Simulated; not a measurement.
# B3Ru7: properties at the relaxed cell

One table from this session's results is given with a row withheld; the runs are named, their logs left out.

Computed with an electronic-structure code (DFT PBE, scalar-relativistic, plane waves, PAW, unless a step's input says otherwise).

### The starting structure

It takes space group P6_3mc (No. 186, hexagonal). The conventional cell has a = 7.499 Å, b = 7.499 Å, c = 4.734 Å, α = 90.00°, β = 90.00°, γ = 120.00°. Around B (site symmetry m) lie 6 Ru at 2.13 to 2.20 Å. Around Ru (site symmetry 3m) lie 3 B at 2.18 Å. Ru (site symmetry m) is surrounded by 2 B at 2.15 Å. Ru (site symmetry m) has 3 B at 2.13 to 2.20 Å as nearest neighbours.

As a file:

```
CELL_PARAMETERS angstrom
7.49892 0.00000 0.00000
-3.74946 6.49426 0.00000
0.00000 0.00000 4.73445
ATOMIC_POSITIONS crystal
B 0.81038 0.18962 0.33310
B 0.62077 0.81038 0.83310
B 0.81038 0.62077 0.33310
B 0.18962 0.81038 0.83310
B 0.37923 0.18962 0.33310
B 0.18962 0.37923 0.83310
Ru 0.33333 0.66667 0.07265
Ru 0.66667 0.33333 0.57265
Ru 0.54327 0.45673 0.06997
Ru 0.08653 0.54327 0.56997
Ru 0.54327 0.08653 0.06997
Ru 0.45673 0.54327 0.56997
Ru 0.91347 0.45673 0.06997
Ru 0.45673 0.91347 0.56997
Ru 0.12164 0.87836 0.24338
Ru 0.24329 0.12164 0.74338
Ru 0.12164 0.24329 0.24338
Ru 0.87836 0.12164 0.74338
Ru 0.75671 0.87836 0.24338
Ru 0.87836 0.75671 0.74338
```

This cell was relaxed beforehand with the same method: volume 11.53 Å³/atom, gap on the mesh none (metal).

Set-up of the first run:

input.yaml reads:

```yaml
crystal:
  lattice:
    - [7.4989226903, 0.0, 0.0]
    - [-3.7494613451, 6.4942575508, 0.0]
    - [0.0, 0.0, 4.7344500162]
  atoms:
    - { symbol: B, position: [0.810383318, 0.189616682, 0.3330992114] }
    - { symbol: B, position: [0.620766636, 0.810383318, 0.8330992114] }
    - { symbol: B, position: [0.810383318, 0.620766636, 0.3330992114] }
    - { symbol: B, position: [0.189616682, 0.810383318, 0.8330992114] }
    - { symbol: B, position: [0.379233364, 0.189616682, 0.3330992114] }
    - { symbol: B, position: [0.189616682, 0.379233364, 0.8330992114] }
    - { symbol: Ru, position: [0.3333333333, 0.6666666667, 0.0726536559] }
    - { symbol: Ru, position: [0.6666666667, 0.3333333333, 0.5726536559] }
    - { symbol: Ru, position: [0.5432674916, 0.4567325084, 0.0699720806] }
    - { symbol: Ru, position: [0.0865349831, 0.5432674916, 0.5699720806] }
    - { symbol: Ru, position: [0.5432674916, 0.0865349831, 0.0699720806] }
    - { symbol: Ru, position: [0.4567325084, 0.5432674916, 0.5699720806] }
    - { symbol: Ru, position: [0.9134650169, 0.4567325084, 0.0699720806] }
    - { symbol: Ru, position: [0.4567325084, 0.9134650169, 0.5699720806] }
    - { symbol: Ru, position: [0.1216432288, 0.8783567712, 0.2433774893] }
    - { symbol: Ru, position: [0.2432864576, 0.1216432288, 0.7433774893] }
    - { symbol: Ru, position: [0.1216432288, 0.2432864576, 0.2433774893] }
    - { symbol: Ru, position: [0.8783567712, 0.1216432288, 0.7433774893] }
    - { symbol: Ru, position: [0.7567135424, 0.8783567712, 0.2433774893] }
    - { symbol: Ru, position: [0.8783567712, 0.7567135424, 0.7433774893] }
basis:
  ecutwfc: 420
kpoints:
  mp_grid: { grid: [6, 6, 8] }
hamiltonian:
  xc: pbesol
scf:
  occupations: { method: gaussian, width: 0.1 }
output:
  forces: true
  stress: true
  eigenvalues: true
relax:
  adjacent_minimum: "off"
  f_tol: 0.005
  max_steps: 50
  cell: { stress_tol: 0.05 }
```

Launch:

```
> dft run input.yaml --threads 4 --pin off --max-ram 10240MiB --backend cpu --events-out ev --progress --plain --runs-dir out
```

Among the steps run: The cell under PBEsol; Relaxing with PBE+D3(BJ); Relaxing with LDA; The cell under r2SCAN.

One table of the session follows, with a row left open; its other results are not shown here.

It belongs to the step «Relaxed cells side by side». 

```
functional  a (Å)  b (Å)  c (Å)  volume (Å³/atom)
       PBE  7.499  7.499  4.734             11.53
    PBEsol  7.424  7.424  4.687             11.18
PBE+D3(BJ)  7.438  7.438  4.696             11.25
       LDA  7.378  7.378  4.661             10.99
    r2SCAN      ?      ?      ?                 ?
```

Estimate the missing values for r2SCAN.

**Answer.** a (Å): 7.461; b (Å): 7.461; c (Å): 4.702; volume (Å³/atom): 11.34. In the column «a (Å)» it lies between PBE+D3(BJ) (7.438) and PBE (7.499).

Wall-clock times with 20 atoms in the input, where recorded: PBE+D3(BJ) cell relaxation, 88 s; LDA cell relaxation, 97 s; PBE cell relaxation, 98 s; PBEsol cell relaxation, 1.8 min; r2SCAN cell relaxation, 2.7 min. They ran on 4 threads of Intel Xeon 6975P-C (Granite Rapids). The times give a sense of scale, and aren't a controlled comparison. The hosts were shared, and the program was a development build.
